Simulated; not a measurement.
# TiH2: uniaxial strain along c

One table from this session's results is given with a row withheld; the runs are named, their logs left out.

Computed with an electronic-structure code (DFT PBEsol, scalar-relativistic, plane waves, PAW, unless a step's input says otherwise).

3 further runs of the same task are left out: 3 set aside as unsound or not needed.

## The system as given

The structure is tetragonal, space group I4/mmm (No. 139). The conventional cell has a = 3.176 Å, b = 3.176 Å, c = 4.140 Å, α = 90.00°, β = 90.00°, γ = 90.00°. Around Ti (site symmetry 4/mmm) lie 8 H at 1.90 Å. H (site symmetry -4m2) has 4 Ti at 1.90 Å as nearest neighbours.

As a file:

```cif
data_structure
_symmetry_space_group_name_H-M 'I4/mmm'
_symmetry_Int_Tables_number 139
_cell_length_a 3.1762
_cell_length_b 3.1762
_cell_length_c 4.1395
_cell_angle_alpha 90.000
_cell_angle_beta 90.000
_cell_angle_gamma 90.000
_cell_volume 41.76
loop_
_atom_site_label
_atom_site_type_symbol
_atom_site_symmetry_multiplicity
_atom_site_Wyckoff_symbol
_atom_site_fract_x
_atom_site_fract_y
_atom_site_fract_z
_atom_site_occupancy
Ti1 Ti 2 a 0.00000 0.00000 0.00000 1
H1 H 4 d 0.00000 0.50000 0.75000 1
```

It goes back to an entry of the Materials Project, which need not be the stable form.

The unstrained cell comes from an earlier run at this level (6 atoms, E(σ→0) -5013.8274 eV, gap none (metal)).

The first run:

input.yaml

```yaml
crystal:
  lattice:
    - [3.1881297245, 0.0, 0.0]
    - [0.0, 3.1881297245, 0.0]
    - [0.0, 0.0, 4.0774284268]
  atoms:
    - { symbol: Ti, position: [0.0, 0.0, 0.0] }
    - { symbol: Ti, position: [0.5, 0.5, 0.5] }
    - { symbol: H, position: [0.5, 0.0, 0.25] }
    - { symbol: H, position: [0.0, 0.5, 0.25] }
    - { symbol: H, position: [0.0, 0.5, 0.75] }
    - { symbol: H, position: [0.5, 0.0, 0.75] }
basis:
  ecutwfc: 420
kpoints:
  mp_grid: { grid: [12, 12, 8] }
hamiltonian:
  xc: pbesol
scf:
  occupations: { method: gaussian, width: 0.1 }
output:
  forces: true
  stress: true
  eigenvalues: true
relax:
  adjacent_minimum: "off"
  f_tol: 0.008
  max_steps: 40
  cell: { stress_tol: 0.015, fix: [c, angles] }
```

The run is started by

```
> dft run input.yaml --threads 1 --pin off --max-ram 1331MiB --backend cpu --events-out ev --progress --plain --runs-dir out
```

Steps of the session up to this table: At -1.5 %; At +1.5 %; Strain -3.0 %; The cell strained by +3.0 %; At -4.5 %; The cell strained by +4.5 %.

One of the session's tables, all rows but one given; the rest of the session is left out.

Lengths are those of the vectors of the cell that was run; stresses in GPa:

| strain (%) | ΔE (meV/atom) | a (Å) | b (Å) | c (Å) |
| --- | --- | --- | --- | --- |
| -4.5 | 3.8 | 3.223 | 3.223 | 3.953 |
| -3.0 | 1.2 | 3.209 | 3.209 | 4.015 |
| -1.5 | 0.0 | 3.194 | 3.194 | 4.077 |
| +0.0 | 0.0 | 3.176 | 3.176 | 4.140 |
| +1.5 | ? | ? | ? | ? |
| +3.0 | 1.5 | 3.137 | 3.137 | 4.264 |
| +4.5 | 2.4 | 3.114 | 3.114 | 4.326 |

**Question.** Estimate the row for strain (%) = +1.5.

Worked estimate for «ΔE (meV/atom)». A straight line through the neighbours (0.0, 0.0) and (3.0, 1.5) gives 0.0 + (1.5 − 0.0) × (1.5 − 0.0) / (3.0 − 0.0) = 0.8; a parabola fitted to 4 rows on both sides gives 0.6.

As computed: ΔE (meV/atom): 0.6; a (Å): 3.158; b (Å): 3.158; c (Å): 4.202. In «ΔE (meV/atom)» the line misses by +0.2 and the parabola by 0.0.

ΔE is over the unstrained cell. Stress in GPa, positive in compression, on the Cartesian axes of the input. 

Timing: 9 timed runs behind this (inputs of 3 to 6 atoms) took 4.5 to 77 s of wall time each (median 47 s), on one thread (processor not recorded). For example: PBEsol single point (6 atoms), 4.5 s; PBEsol cell relaxation (7 runs, 3 to 6 atoms), 42 to 77 s each. The times give a sense of scale, and aren't a controlled comparison. The program was a development build.
